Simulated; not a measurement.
# One run on GdBi (Fm-3m): free moments

Method: DFT, PBE, all-electron LAPW, scalar-relativistic.

Command: `dft run input.yaml --threads 1 --pin off --max-ram 3072MiB --backend cpu --events-out ev --progress --plain --runs-dir out`

```yaml
crystal:
  lattice:
    - [0.0, 3.1941487437, 3.1941487437]
    - [3.1941487437, 0.0, 3.1941487437]
    - [3.1941487437, 3.1941487437, 0.0]
  atoms:
    - { symbol: Gd, position: [0.0, 0.0, 0.0], spin: 7.0 }
    - { symbol: Bi, position: [0.5, 0.5, 0.5] }
magnetization:
  spin_polarized: true
kpoints:
  mp_grid: { grid: [9, 9, 9] }
scf:
  occupations: { method: fermi_dirac, width: 0.08 }
hamiltonian:
  xc: pbe
  pseudopotentials: { kind: all_electron, lapw: { basis_error: 0.0005 } }
output:
  forces: true
  stress: true
  eigenvalues: false
  populations: true
```

The program prints:

```
settings of this run that can trade accuracy for cost: output.eigenvalues: false. Do not mix this run's numbers with those of runs without the same settings; the input reference describes each key
Gd: projections on atomic orbitals take those of the free atom 1s2 2s2 2p6 3s2 3p6 3d10 4s2 4p6 4d10 4f7 5s2 5p6 5d1 6s2, of charge +0.00 (hamiltonian.pseudopotentials.projection_atoms)
Bi: projections on atomic orbitals take those of the free atom 1s2 2s2 2p6 3s2 3p6 3d10 4s2 4p6 4d10 4f14 5s2 5p6 5d10 6s2 6p3, of charge +0.00 (hamiltonian.pseudopotentials.projection_atoms)
LAPW: plane waves up to 7.525 Å⁻¹, error target 5.0e-4 eV per atom; small_component_spin mean_spin; Gd in spheres of 1.620 Å, 34 of its electrons in bands, Dirac shells []; Bi in spheres of 1.574 Å, 37 of its electrons in bands, Dirac shells [] (how accurate: hamiltonian.pseudopotentials.lapw.basis_error, Limitations)
Engine: dft
Pseudopotentials: kind: all_electron
Pseudopotential: Gd, LAPW, valence charge 34, lapw/all_electron/scalar/gaussian/Gd, Koelling and Harmon's equation, gaussian nucleus
Pseudopotential: Bi, LAPW, valence charge 37, lapw/all_electron/scalar/gaussian/Bi, Koelling and Harmon's equation, gaussian nucleus
Functional definition: PBE
  parameter kappa = 0.804
  parameter beta = 0.06672455060314922
  exchange = pbe_x(kappa = kappa, mu = beta*pi^2/3)
  correlation = pbe_c(beta = beta)
Crystal: 2 atoms, lattice volume = 65.177 Å³
Basis set: ecut = 215.7605620604741 eV, 459 PW (Γ), exchange–correlation at level 2
Bands: 47, of which v1, the nominal top of the filled ones, is band 36 counted from 1 (35 counted from 0)
Symmetry: 48 space group operations
Space group: Fm-3m (ITA 225), of the structure as read, at distance tolerance 4.0e-5 Å
Magnetic group: BNS 225.116 (UNI 1618), of the structure as read, at distance tolerance 4.0e-5 Å
k-points: 35 of 729
Non-local potential: Gd, projectors of the file, none
Non-local potential: Bi, projectors of the file, none
Initial density: superposition of atomic densities (chi_scale 0.1, normalization cell, long waves kept (reshape's long-wave potential 0.00 eV rms))
Starting moments: Σ|m| = 7 μB on 1 of 2 sites
Initial wavefunctions: plane waves of lowest kinetic energy (no species holds an atomic orbital)
Functional: x = pbe(κ = 0.804, μ = 0.2195149727645171), c = pbe(β = 0.06672455060314922)
iter 1 solved again at ethr=5.03e-4 eV; its pass at ethr=1.00e-1 eV (dr2=3.57e-1 eV) is discarded
SCF iter   1: F=—  HF=-892400.945698 eV  |F-HF|=—  |Δ(HF+E_count)|=         —  Δρ=9.22e-3 (↑6.87e-3 ↓9.22e-3)  dr2=3.57e-1  dr2_m=1.32e-3  M=7.005 μB ∫|m|=7.141 μB  β_m=0.30  ethr=5.03e-4  ⟨swp⟩=2.3  Hψ=19774  notcnv=0
Mixer restart at iter 1: flushing history
preconditioner: auto → Kerker (q_TF=auto, 2.767 Å⁻¹)  [metal: Δε(μ)=0.095 eV  Ē_g=16.995 eV  σ=0.080 eV  W_gap=0.28  n_scr=14 (ndim 8)  ℏωp=25.6 eV  f_vac=0.039  D(μ)=0.29/eV (n_scr^D=0)]
spin=Collinear: Kerker preconditioning applied to the charge; magnetization (m = ρ↑ − ρ↓) channel mixes plain (no charge-response kernel on spin).
SCF iter   2: F=—  HF=-892400.968256 eV  |F-HF|=—  |Δ(HF+E_count)|=   2.26e-2  Δρ=7.99e-3 (↑6.21e-3 ↓7.99e-3)  dr2=2.98e-1  dr2_m=6.81e-4  M=7.003 μB ∫|m|=7.146 μB  β_m=0.56  ethr=5.03e-4  ⟨swp⟩=2.0  Hψ=9752  notcnv=0
SCF iter   3: F=—  HF=-892401.060341 eV  |F-HF|=—  |Δ(HF+E_count)|=   9.21e-2  Δρ=3.30e-3 (↑3.18e-3 ↓3.30e-3)  dr2=6.42e-2  dr2_m=4.61e-5  M=6.986 μB ∫|m|=7.131 μB  β_m=0.51  ethr=4.20e-4  ⟨swp⟩=2.0  Hψ=9059  notcnv=0
SCF iter   4: F=—  HF=-892401.096230 eV  |F-HF|=—  |Δ(HF+E_count)|=   3.59e-2  Δρ=2.73e-3 (↑2.73e-3 ↓2.58e-3)  dr2=4.79e-2  dr2_m=5.52e-5  M=6.984 μB ∫|m|=7.127 μB  β_m=0.75  ethr=9.04e-5  ⟨swp⟩=2.0  Hψ=9766  notcnv=0
SCF iter   5: F=—  HF=-892401.136208 eV  |F-HF|=—  |Δ(HF+E_count)|=   4.00e-2  Δρ=1.46e-3 (↑1.46e-3 ↓1.38e-3)  dr2=1.47e-2  dr2_m=1.71e-5  M=6.967 μB ∫|m|=7.096 μB  β_m=0.63  ethr=6.75e-5  ⟨swp⟩=2.0  Hψ=9001  notcnv=0
iter 6 solved again at ethr=9.73e-7 eV; its pass at ethr=2.06e-5 eV (dr2=6.91e-4 eV) is discarded
SCF iter   6: F=—  HF=-892401.129871 eV  |F-HF|=—  |Δ(HF+E_count)|=         —  Δρ=3.56e-4 (↑3.56e-4 ↓3.44e-4)  dr2=6.91e-4  dr2_m=2.57e-6  M=6.958 μB ∫|m|=7.084 μB  β_m=0.70  ethr=9.73e-7  ⟨swp⟩=2.0  Hψ=16493  notcnv=0
the basis was enlarged: its passes take 933.8 KiB over the memory plan, 2 of 2 planned eigensolver slots
SCF iter   7: F=—  HF=-892401.129445 eV  |F-HF|=—  |Δ(HF+E_count)|=   4.26e-4  Δρ=1.77e-4 (↑1.65e-4 ↓1.77e-4)  dr2=9.59e-5  dr2_m=3.50e-7  M=6.955 μB ∫|m|=7.079 μB  β_m=0.76  ethr=9.73e-7  ⟨swp⟩=2.0  Hψ=9784  notcnv=0
SCF iter   8: F=—  HF=-892401.129472 eV  |F-HF|=—  |Δ(HF+E_count)|=   2.69e-5  Δρ=8.46e-5 (↑8.46e-5 ↓8.16e-5)  dr2=2.93e-5  dr2_m=2.20e-8  M=6.955 μB ∫|m|=7.079 μB  β_m=0.88  ethr=1.35e-7  ⟨swp⟩=2.4  Hψ=9815  notcnv=0
SCF iter   9: F=—  HF=-892401.129484 eV  |F-HF|=—  |Δ(HF+E_count)|=   1.21e-5  Δρ=3.09e-5 (↑3.09e-5 ↓2.82e-5)  dr2=4.31e-6  dr2_m=4.16e-9  M=6.955 μB ∫|m|=7.079 μB  β_m=0.94  ethr=4.13e-8  ⟨swp⟩=2.8  Hψ=9887  notcnv=0
SCF iter  10: F=—  HF=-892401.129486 eV  |F-HF|=—  |Δ(HF+E_count)|=   2.38e-6  Δρ=6.53e-6 (↑6.53e-6 ↓6.11e-6)  dr2=1.63e-7  dr2_m=1.24e-9  M=6.955 μB ∫|m|=7.079 μB  β_m=0.97  ethr=6.07e-9  ⟨swp⟩=3.0  Hψ=9916  notcnv=0
SCF iter  11: F=—  HF=-892401.129487 eV  |F-HF|=—  |Δ(HF+E_count)|=   2.98e-7  Δρ=2.11e-6 (↑2.11e-6 ↓1.89e-6)  dr2=1.28e-8  dr2_m=2.93e-10  M=6.955 μB ∫|m|=7.079 μB  β_m=0.98  ethr=2.30e-10  ⟨swp⟩=2.0  Hψ=9790  notcnv=0
SCF iter  12: F=-892401.129487 eV  HF=-892401.129487 eV  |F-HF|=1.98e-9  |Δ(HF+E_count)|=   4.83e-8  Δρ=5.55e-7 (↑3.78e-7 ↓5.55e-7)  dr2=6.06e-10  dr2_m=1.87e-11  M=6.955 μB ∫|m|=7.079 μB  ethr=1.80e-11  ⟨swp⟩=2.9  Hψ=9931  notcnv=0
SCF 1 converged in 12 iterations: F = -892401.129487 eV  dr2 = 6.06e-10
SCF converged after 12 iterations
Magnetization: 6.9553 μB (38.9776 up, 32.0224 down)
Absolute magnetization: 7.0794 μB (∫|ρ↑−ρ↓|)
Spin contamination: 0.0333 ħ² per cell (⟨S²⟩ above its minimum at these occupations)
Per-site moments (μB) at R_I (Å): [(6.965152295359552, 1.6201809899329038), (-0.05787835012035458, 1.5739677061705708)]
Free energy (F): -892401.129487 eV
Harris-Foulkes:  -892401.129487 eV  (|F-HF|=1.98e-9)
Internal energy: -892401.114499 eV  (E = F + TS)
E sigma→0 (E₀):  -892401.121993 eV
Entropy (-TS):   -0.014987 eV (-7.494 meV/atom)
Fermi energy:    14.347322 eV
--- Per-component energies (eV) ---
  E_band       = -5409.509570
  E_kinetic    = 1011407.607967
  E_xc         = -17612.185892
  E_electrostatic = -1886196.536574  (all electrons and nuclei)
  E_smearing   = -0.014987  (= −TS)
  E_closure    = 0.000000  (closes the sum)
  E_atoms      = -892381.285716  (free atoms, spherical and without spin; not in F)
  Σ components = -892401.129487   (vs F -892401.129487, Δ=0.00e0)
  Basis errors (estimates in eV, not in F): energy 1.7e-4 per atom: plane waves 1.5e-4 (8.1e-5 summed), levels above the bands 1.8e-40, relativity 1.3e-7, radial functions 2.4e-5, core shells 7.5e-8; eigenvalues (radial functions only) 1.6e-6; not estimated: angular momenta, meshes, grids; target (lapw.basis_error) 5.0e-4; muffin-tin radii Gd 1.620 Å, Bi 1.574 Å
--- Forces (eV/Å), atoms counted from 1 ---
  atom   1  Gd     0.00000000    -0.00000000    -0.00000000
  atom   2  Bi    -0.00000000     0.00000000     0.00000000
  max |Σ_I F_I| component: 7.89e-31 eV/Å
--- Stress (GPa, compression-positive) ---
        0.508757      -0.000000       0.000000
       -0.000000       0.508757      -0.000000
        0.000000      -0.000000       0.508757
  P = ⅓ Tr σ = 0.5088 GPa (5.088 kbar)
--- Löwdin populations: 2 sites ---
  site symbol       q [e]    m [muB]
     0     Gd     63.5465     7.0527
     1     Bi     83.4167    -0.0986
  spilling = 0.000250 (of n_electrons = 147.000000)
settings of this run that can trade accuracy for cost: output.eigenvalues: false. Do not mix this run's numbers with those of runs without the same settings; the input reference describes each key
```

populations.tsv:

```
# site	symbol	l	j	q_up	q_dn
# orbitals = lowdin
# n_electrons = 147.000000
# spilling = 0.000250
# projection_atom_Gd: 1s2 2s2 2p6 3s2 3p6 3d10 4s2 4p6 4d10 4f7 5s2 5p6 5d1 6s2
# projection_atom_Bi: 1s2 2s2 2p6 3s2 3p6 3d10 4s2 4p6 4d10 4f14 5s2 5p6 5d10 6s2 6p3
0	Gd	0_1S	-	1.000000	1.000000
0	Gd	0_2S	-	0.999995	0.999995
0	Gd	0_3S	-	0.999931	0.999931
0	Gd	0_4S	-	0.999241	0.999262
0	Gd	0_5S	-	0.985836	0.988802
0	Gd	0_6S	-	0.241590	0.227947
0	Gd	1_2P	-	3.000000	3.000000
0	Gd	1_3P	-	2.999999	2.999999
0	Gd	1_4P	-	2.999958	2.999962
0	Gd	1_5P	-	2.993459	2.989509
0	Gd	2_3D	-	4.999999	4.999998
0	Gd	2_4D	-	4.999976	4.999956
0	Gd	2_5D	-	1.083965	0.882234
0	Gd	3_4F	-	6.995690	0.159314
1	Bi	0_1S	-	1.000000	1.000000
1	Bi	0_2S	-	0.999994	0.999994
1	Bi	0_3S	-	0.999930	0.999929
1	Bi	0_4S	-	0.999355	0.999346
1	Bi	0_5S	-	0.992952	0.992852
1	Bi	0_6S	-	0.819149	0.823404
1	Bi	1_2P	-	3.000000	3.000000
1	Bi	1_3P	-	2.999999	2.999999
1	Bi	1_4P	-	2.999954	2.999952
1	Bi	1_5P	-	2.996668	2.996520
1	Bi	1_6P	-	1.859201	1.954592
1	Bi	2_3D	-	5.000000	5.000000
1	Bi	2_4D	-	4.999997	4.999997
1	Bi	2_5D	-	4.991826	4.991081
1	Bi	3_4F	-	6.999999	6.999999
```

Site moments (μB): Gd1 6.97, Bi2 -0.06. Cell moment 6.96 μB.

The magnetic group in the log treats spin as a scalar label, without spin–orbit coupling.

Without U a semilocal functional puts the f levels too near the Fermi level, which can change moments and the order of magnetic states; site and cell moments are spin moments. Spin–orbit coupling is left out although heavy atoms are present. With open f shells a run can end in a state that isn't the lowest. None of this fixes the real material's magnetic order: only patterns that fit the cell were computed, at zero temperature, with a functional that can overstate moments.

It took 47 s on 1 thread of Intel(R) Xeon(R) Platinum 8275CL CPU @ 3.00GHz (Skylake/Cascade Lake) (shared host), peak memory 0.62 GiB.
